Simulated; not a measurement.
# LiVO2: convergence with k mesh

Input of the first run (k mesh 3 × 3 × 2); the others differ in this setting and in those tied to it:

Contents of input.yaml:

```yaml
crystal:
  lattice:
    - [3.029525, 0.0, 0.0]
    - [0.0, 3.029525, 0.0]
    - [0.0, 0.0, 3.917998]
  atoms:
    - { symbol: V, position: [0.503511, 0.51219, 0.497003], spin: 2.0 }
    - { symbol: O, position: [0.488458, 0.491351, 0.005272] }
    - { symbol: O, position: [-0.011638, 0.00089, 0.494606] }
    - { symbol: Li, position: [0.000645, -0.002068, 0.008296] }
hamiltonian:
  xc: r2scan
  pseudopotentials: { kind: paw, level: accurate }
magnetization:
  spin_polarized: true
kpoints:
  mp_grid: { grid: [3, 3, 2] }
scf:
  occupations: { method: cold, width: 0.1 }
output:
  forces: true
  stress: true
  eigenvalues: true
```

Potentials or basis: built-in PAW earlier set.

Command:

```console
$ dft run input.yaml --threads 2 --pin off --max-ram 5632MiB --backend cpu --events-out ev --progress --plain --runs-dir out
```

The cell isn't the ideal one: atoms moved at random, drawn with an rms of 0.05 Å.

The cell comes from a database or a generator and needn't be the stable form of this composition.

Hardware: 2 threads of Arm Neoverse V2 (shared host).

The values tried are 3 × 3 × 2, 3 × 3 × 3, 4 × 4 × 3, 5 × 5 × 4, 6 × 6 × 5, 8 × 8 × 6, 10 × 10 × 8, 12 × 12 × 9, 14 × 14 × 11, loosest first. From which on does the pressure stay within 0.1 GPa of the tightest run that finished?

From 5 × 5 × 4 on.

```csv
k mesh,"energy less the tightest run, at zero smearing (meV/atom)",pressure (GPa),largest force (eV/Å),absolute moment (μB),SCF cycles,CPU time (s),peak memory (GiB)
3 × 3 × 2,-0.95,-9.31,0.471,2.30,13,33,0.66
3 × 3 × 3,18.38,-9.12,0.477,2.17,20,56,0.69
4 × 4 × 3,13.29,-9.05,0.457,2.18,32,260,0.72
5 × 5 × 4,6.88,-9.32,0.458,2.16,24,140,0.74
6 × 6 × 5,0.57,-9.43,0.478,2.18,17,160,0.83
8 × 8 × 6,-0.86,-9.36,0.502,2.20,12,200,1.1
10 × 10 × 8,-0.55,-9.43,0.495,2.20,12,390,1.8
12 × 12 × 9,0.00,-9.42,0.491,2.19,12,620,2.5
14 × 14 × 11,timed out after 440 s,-,-,-,-,-,-
```

Against the tightest run, the energy stays within 1 meV/atom from 6 × 6 × 5 on; the largest force stays within 0.005 eV/Å from 10 × 10 × 8 on; the absolute moment stays within 0.02 μB from 6 × 6 × 5 on. Meshes of other sizes hit other points, so gaps and Fermi surfaces needn't settle smoothly. The tightest run that finished is the yardstick and may itself not be fully converged.

Caveat, for the tightest run too: the magnetic or orbital state may not be the lowest; semilocal functionals often make such compounds metallic where correlation or magnetic order opens a gap, which also shifts bond lengths; the PAW data sets come from PBE, with cores solved anew for the run's functional, which leaves a small shift of forces and pressure.
